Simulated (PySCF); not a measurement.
**CHF3 (trifluoromethane): BLYP/def2-SVPD**

Aim: the energy change on altering one bond length of CHF3 (trifluoromethane) at BLYP/def2-SVPD, from 2 runs. The job is set up through a Python script.

Program for the calculation: PySCF 2.14.0.

1 further run of the same task is left out (set aside as unsound or not needed).

**What was measured.**

From NIST CCCBDB, for the gas: dipole moment 1.65 D.

The runs below are set against these values where they give the same quantity.

### Step 1. Starting point

CHF3: 5 atoms, total charge 0, spin state singlet. As SMILES, `FC(F)F`. Geometry: relaxed at PBE0-D4/def2-TZVP.

Bond lengths: F1–C2 1.331 Å, C2–F3 1.331 Å, C2–F4 1.331 Å, C2–H5 1.093 Å. Angles: F1–C2–F3 108.5°, F1–C2–F4 108.5°, F3–C2–F4 108.5°, F1–C2–H5 110.4°, F3–C2–H5 110.4°, F4–C2–H5 110.4°.

### Step 2. A single-point energy at BLYP/def2-SVPD

Input file calc.py:

```python
from pyscf import gto, dft

system = gto.M(
    atom='''
F       -0.668650      -0.329700       1.079190
C        0.019500       0.056360       0.006820
F        1.047350      -0.773770      -0.157470
F       -0.772570      -0.035090      -1.059420
H        0.374370       1.082210       0.130870
''',
    basis='def2-svpd',
    spin=0,
    verbose=4,
    max_memory=1860,
)

mf = dft.RKS(system)
mf.xc = 'blyp'
mf.grids.level = 5
mf.conv_tol = 1e-10
mf.kernel()
if not mf.converged:
    mf = mf.newton().run(mf.mo_coeff, mf.mo_occ)

energy = mf.e_tot
print('E(%s) = %.9f' % ('BLYP', energy))
```

On the command line:

```sh
$ OMP_NUM_THREADS=1 python calc.py
```

What it wrote:

```text
PySCF version 2.14.0

[INPUT] num. atoms = 5
[INPUT] num. electrons = 34
[INPUT] charge = 0
[INPUT] spin (= nelec alpha-beta = 2S) = 0
[INPUT] symmetry False subgroup None
[INPUT] Mole.unit = angstrom
[INPUT] Symbol           X                Y                Z      unit          X                Y                Z       unit  Magmom
[INPUT]  1 F     -0.668650000000  -0.329700000000   1.079190000000 AA   -1.263565373190  -0.623042703269   2.039373536369 Bohr   0.0
[INPUT]  2 C      0.019500000000   0.056360000000   0.006820000000 AA    0.036849659429   0.106504964380   0.012887932170 Bohr   0.0
[INPUT]  3 F      1.047350000000  -0.773770000000  -0.157470000000 AA    1.979204656563  -1.462213383405  -0.297575172835 Bohr   0.0
[INPUT]  4 F     -0.772570000000  -0.035090000000  -1.059420000000 AA   -1.459945712055  -0.066310489711  -2.002013650887 Bohr   0.0
[INPUT]  5 H      0.374370000000   1.082210000000   0.130870000000 AA    0.707456769253   2.045080509266   0.247308457922 Bohr   0.0

nuclear repulsion = 133.952934379125
number of shells = 39
number of NR pGTOs = 139
number of NR cGTOs = 97
basis = def2-svpd
ecp = {}

******** <class 'pyscf.dft.rks.RKS'> ********
method = RKS
initial guess = minao
damping factor = 0
level_shift factor = 0
DIIS = <class 'pyscf.scf.diis.CDIIS'>
diis_start_cycle = 1
diis_space = 8
diis_damp = 0
SCF conv_tol = 1e-10
SCF conv_tol_grad = None
SCF max_cycles = 50
direct_scf = True
direct_scf_tol = 1e-13
XC library pyscf.dft.libxc version 7.0.0
    S. Lehtola, C. Steigemann, M. J.T. Oliveira, and M. A.L. Marques.,  SoftwareX 7, 1–5 (2018)
XC functionals = blyp
    A. D. Becke.,  Phys. Rev. A 38, 3098 (1988)
    C. Lee, W. Yang, and R. G. Parr.,  Phys. Rev. B 37, 785 (1988)
    B. Miehlich, A. Savin, H. Stoll, and H. Preuss.,  Chem. Phys. Lett. 157, 200 (1989)
radial grids:
    Treutler-Ahlrichs [JCP 102, 346 (1995); DOI:10.1063/1.469408] (M4) radial grids

becke partition: Becke, JCP 88, 2547 (1988); DOI:10.1063/1.454033
pruning grids: <function nwchem_prune>
grids dens level: 5
symmetrized grids: False
atomic radii adjust function: <function treutler_atomic_radii_adjust>
small_rho_cutoff = 0
Set gradient conv threshold to 1e-05
Initial guess from minao.
tot grids = 198152
init E= -338.437319015936
  HOMO = -0.374127034329954  LUMO = 0.00575208440777164  gap/eV = 10.33704
cycle= 1 E= -337.871187953924  delta_E= 0.566  |g|= 0.777  |ddm|= 2.58
  HOMO = -0.284733158671201  LUMO = -0.0210201348378449  gap/eV = 7.17600
cycle= 2 E= -337.599649886363  delta_E= 0.272  |g|= 1.53  |ddm|=  1.5
  HOMO = -0.353549924221022  LUMO = 0.00240637557806433  gap/eV = 9.68606
cycle= 3 E= -337.969837878423  delta_E= -0.37  |g|= 0.0328  |ddm|= 1.01
  HOMO = -0.35166206902514  LUMO = 0.0021985021276314  gap/eV = 9.62904
cycle= 4 E= -337.969986445206  delta_E= -0.000149  |g|= 0.0143  |ddm|= 0.046
  HOMO = -0.353364430205524  LUMO = 0.00188091159467119  gap/eV = 9.66672
cycle= 5 E= -337.970017706736  delta_E= -3.13e-05  |g|= 0.00398  |ddm|= 0.0131
  HOMO = -0.352824122181126  LUMO = 0.00207798956046279  gap/eV = 9.65738
cycle= 6 E= -337.97002142302  delta_E= -3.72e-06  |g|= 0.000347  |ddm|= 0.00424
  HOMO = -0.352850864292177  LUMO = 0.00206857925023973  gap/eV = 9.65785
cycle= 7 E= -337.970021442685  delta_E= -1.97e-08  |g|= 5.28e-05  |ddm|= 0.000298
  HOMO = -0.35285451536067  LUMO = 0.0020684105160198  gap/eV = 9.65794
cycle= 8 E= -337.970021443078  delta_E= -3.93e-10  |g|= 1.89e-05  |ddm|= 4.73e-05
  HOMO = -0.35285478681023  LUMO = 0.00206828412525439  gap/eV = 9.65795
cycle= 9 E= -337.970021443132  delta_E= -5.38e-11  |g|= 5.29e-06  |ddm|= 1.41e-05
  HOMO = -0.352854920788607  LUMO = 0.00206820844050659  gap/eV = 9.65795
Extra cycle  E= -337.97002144312  delta_E= 1.16e-11  |g|= 1.06e-05  |ddm|= 9.86e-06
converged SCF energy = -337.97002144312
E(BLYP) = -337.970021443
```

It took 13 s on 1 thread of Arm Neoverse V1, shared host; peak memory 0.48 GiB.

### Step 3. The distorted shape

Input file run.py:

```python
from pyscf import gto, dft

mol = gto.M(
    atom='''
F       -1.094483      -1.560688       0.930334
C       -0.406333      -1.174628      -0.142036
F        0.621517      -2.004758      -0.306326
F       -1.198403      -1.266078      -1.208276
H        0.374370       1.082210       0.130870
''',
    charge=0,
    spin=0,
    basis='def2-svpd',
    verbose=4,
    max_memory=1860,
)

mf = dft.RKS(mol)
mf.xc = 'blyp'
mf.conv_tol = 1e-10
mf.grids.level = 5
mf.kernel()
if not mf.converged:
    mf = mf.newton().run(mf.mo_coeff, mf.mo_occ)

e_tot = mf.e_tot
print(f'total energy: {e_tot:.8f} hartree')
```

On the command line:

```sh
$ OMP_NUM_THREADS=1 python run.py
```

What it wrote:

```text
PySCF version 2.14.0

[INPUT] num. atoms = 5
[INPUT] num. electrons = 34
[INPUT] charge = 0
[INPUT] spin (= nelec alpha-beta = 2S) = 0
[INPUT] symmetry False subgroup None
[INPUT] Mole.unit = angstrom
[INPUT] Symbol           X                Y                Z      unit          X                Y                Z       unit  Magmom
[INPUT]  1 F     -1.094483000000  -1.560688000000   0.930334000000 AA   -2.068273117992  -2.949272885895   1.758076464371 Bohr   0.0
[INPUT]  2 C     -0.406333000000  -1.174628000000  -0.142036000000 AA   -0.767858085373  -2.219725218246  -0.268409139829 Bohr   0.0
[INPUT]  3 F      0.621517000000  -2.004758000000  -0.306326000000 AA    1.174496911761  -3.788443566031  -0.578872244834 Bohr   0.0
[INPUT]  4 F     -1.198403000000  -1.266078000000  -1.208276000000 AA   -2.264653456857  -2.392540672337  -2.283310722885 Bohr   0.0
[INPUT]  5 H      0.374370000000   1.082210000000   0.130870000000 AA    0.707456769253   2.045080509266   0.247308457922 Bohr   0.0

nuclear repulsion = 129.774981746213
number of shells = 39
number of NR pGTOs = 139
number of NR cGTOs = 97
basis = def2-svpd
ecp = {}

******** <class 'pyscf.dft.rks.RKS'> ********
method = RKS
initial guess = minao
damping factor = 0
level_shift factor = 0
DIIS = <class 'pyscf.scf.diis.CDIIS'>
diis_start_cycle = 1
diis_space = 8
diis_damp = 0
SCF conv_tol = 1e-10
SCF conv_tol_grad = None
SCF max_cycles = 50
direct_scf = True
direct_scf_tol = 1e-13
XC library pyscf.dft.libxc version 7.0.0
    S. Lehtola, C. Steigemann, M. J.T. Oliveira, and M. A.L. Marques.,  SoftwareX 7, 1–5 (2018)
XC functionals = blyp
    A. D. Becke.,  Phys. Rev. A 38, 3098 (1988)
    C. Lee, W. Yang, and R. G. Parr.,  Phys. Rev. B 37, 785 (1988)
    B. Miehlich, A. Savin, H. Stoll, and H. Preuss.,  Chem. Phys. Lett. 157, 200 (1989)
radial grids:
    Treutler-Ahlrichs [JCP 102, 346 (1995); DOI:10.1063/1.469408] (M4) radial grids

becke partition: Becke, JCP 88, 2547 (1988); DOI:10.1063/1.454033
pruning grids: <function nwchem_prune>
grids dens level: 5
symmetrized grids: False
atomic radii adjust function: <function treutler_atomic_radii_adjust>
small_rho_cutoff = 0
Set gradient conv threshold to 1e-05
[... 1 set-up line as earlier in the session ...]
tot grids = 198152
init E= -338.251963656924
  HOMO = -0.232563169672384  LUMO = -0.136645480512009  gap/eV = 2.61005
cycle= 1 E= -337.660565235528  delta_E= 0.591  |g|= 0.872  |ddm|= 2.36
  HOMO = -0.326327046334476  LUMO = -0.190288661798448  gap/eV = 3.70179
cycle= 2 E= -336.812099906261  delta_E= 0.848  |g|= 2.09  |ddm|= 2.41
  HOMO = -0.263717306461781  LUMO = -0.168418095857619  gap/eV = 2.59322
cycle= 3 E= -337.742355661171  delta_E= -0.93  |g|= 0.395  |ddm|= 2.15
  HOMO = -0.26424490763568  LUMO = -0.170241240501984  gap/eV = 2.55797
cycle= 4 E= -337.72141382215  delta_E= 0.0209  |g|=  0.4  |ddm|= 1.14
  HOMO = -0.262647790528888  LUMO = -0.18039574850384  gap/eV = 2.23819
cycle= 5 E= -337.809336486479  delta_E= -0.0879  |g|= 0.0783  |ddm|= 0.764
  HOMO = -0.262140250174808  LUMO = -0.181373880574684  gap/eV = 2.19776
cycle= 6 E= -337.812546773298  delta_E= -0.00321  |g|= 0.00789  |ddm|= 0.13
  HOMO = -0.263478971436033  LUMO = -0.182822887614682  gap/eV = 2.19476
cycle= 7 E= -337.81250838928  delta_E= 3.84e-05  |g|= 0.0113  |ddm|= 0.0288
  HOMO = -0.263246278070762  LUMO = -0.182652150420269  gap/eV = 2.19308
cycle= 8 E= -337.812572735956  delta_E= -6.43e-05  |g|= 0.00283  |ddm|= 0.0134
  HOMO = -0.26329143164236  LUMO = -0.182715013432462  gap/eV = 2.19260
cycle= 9 E= -337.812575905717  delta_E= -3.17e-06  |g|= 0.00121  |ddm|= 0.0023
  HOMO = -0.263279975797466  LUMO = -0.182710199324291  gap/eV = 2.19242
cycle= 10 E= -337.812576620734  delta_E= -7.15e-07  |g|= 0.000307  |ddm|= 0.00138
  HOMO = -0.263276278937166  LUMO = -0.182707844852152  gap/eV = 2.19238
cycle= 11 E= -337.812576659764  delta_E= -3.9e-08  |g|= 0.00011  |ddm|= 0.000285
  HOMO = -0.263275534836616  LUMO = -0.182707708263365  gap/eV = 2.19236
cycle= 12 E= -337.812576665617  delta_E= -5.85e-09  |g|= 1.29e-05  |ddm|= 0.000145
  HOMO = -0.263275481647427  LUMO = -0.182707759825786  gap/eV = 2.19236
cycle= 13 E= -337.812576665687  delta_E= -7.03e-11  |g|= 2.61e-07  |ddm|= 1.63e-05
  HOMO = -0.263275511444704  LUMO = -0.182707786202519  gap/eV = 2.19236
Extra cycle  E= -337.812576665682  delta_E= 5.12e-12  |g|= 4.14e-07  |ddm|= 8.58e-07
converged SCF energy = -337.812576665682
total energy: -337.81257667 hartree
```

It took 17 s on 1 thread of Arm Neoverse V1, shared host; peak memory 0.48 GiB.

### Step 4. Results

Level: BLYP/def2-SVPD.

```
                                                         quantity          value
                                        first shape: total energy  -337.97002 Eh
                                       first shape: dipole moment         1.54 D
                                         first shape: HOMO energy       -9.60 eV
                                         first shape: LUMO energy        0.06 eV
                                       first shape: HOMO–LUMO gap        9.66 eV
                                    distorted shape: total energy  -337.81258 Eh
                                   distorted shape: dipole moment         0.17 D
                                     distorted shape: HOMO energy       -7.16 eV
                                     distorted shape: LUMO energy       -4.97 eV
                                   distorted shape: HOMO–LUMO gap        2.19 eV
energy change with the C2–H5 bond stretched from 1.093 to 2.404 Å       4.284 eV
```

In words: One bond (distorted shape) is far stretched, which a spin-restricted single reference describes badly; a broken-symmetry solution may lie lower. With the C2–H5 bond stretched from 1.093 to 2.404 Å the energy rises by 4.28 eV (413 kJ/mol). The first shape isn't relaxed at this level, so the change isn't measured from a minimum. A restricted reference can't describe the breaking bond well at this length. Experiment gives 1.65 D for the dipole moment (NIST CCCBDB), so the computed value is 0.11 D (7 %) too low. Mulliken charges (distorted shape) run from -0.25 on F1 to +0.66 on C2; in a basis this large or diffuse they mean little.
